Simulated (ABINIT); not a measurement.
Input of an ABINIT 10.8.3 (patched build) run:

The input run.abi:

```
pp_dirpath "./"
pseudos "W.GGA_PBE-JTH.xml, Mo.GGA_PBE-JTH.xml"

acell 5.1704742626 5.1704742626 8.478433968
rprim
     0.5772027139    -0.8166008983     0.0000000000
     0.5772027139     0.8166008983     0.0000000000
     0.0000000000     0.0000000000     1.0000000000
ntypat 2
znucl 74 42
natom 2
typat 1 2
xred
     0.5000000000     0.5000000000     0.5000000000
     0.0000000000     0.0000000000     0.0000000000
chkprim 0
chksymtnons 0
tolsym 1.0e-6

ecut 16.0
pawecutdg 32.0
pawxcdev 0

kptopt 1
ngkpt 10 10 6
nshiftk 1
shiftk 0.0 0.0 0.0

ixc 11

nband 18
occopt 3
tsmear 0.05 eV

nstep 100
tolvrs 1.0e-9

iomode 3
prtwf 0
prteig 0
prtebands 0
enunit 2
prtden 1
prtvha 1
prtvclmb 1
prtpot 1
```

Potentials or basis: JTH PAW PBE v2.0.

Launch:

```sh
$ abinit run.abi > log 2>&1
```

Estimate the pressure.

2.4 GPa.

Predict the band gap on the k mesh.

none (metal or under the smearing width).

Stress tensor (GPa, compression positive):
```
3.40 0.00 0.00
0.00 2.46 0.00
0.00 0.00 1.48
```

Spin-orbit coupling is left out, which matters for the levels of W.

The PBE single point behind this (2 atoms in its input) took 24 s (wall time) on one thread of AMD EPYC 9R45 (Zen 5). The host was shared with other jobs, which can slow a run.
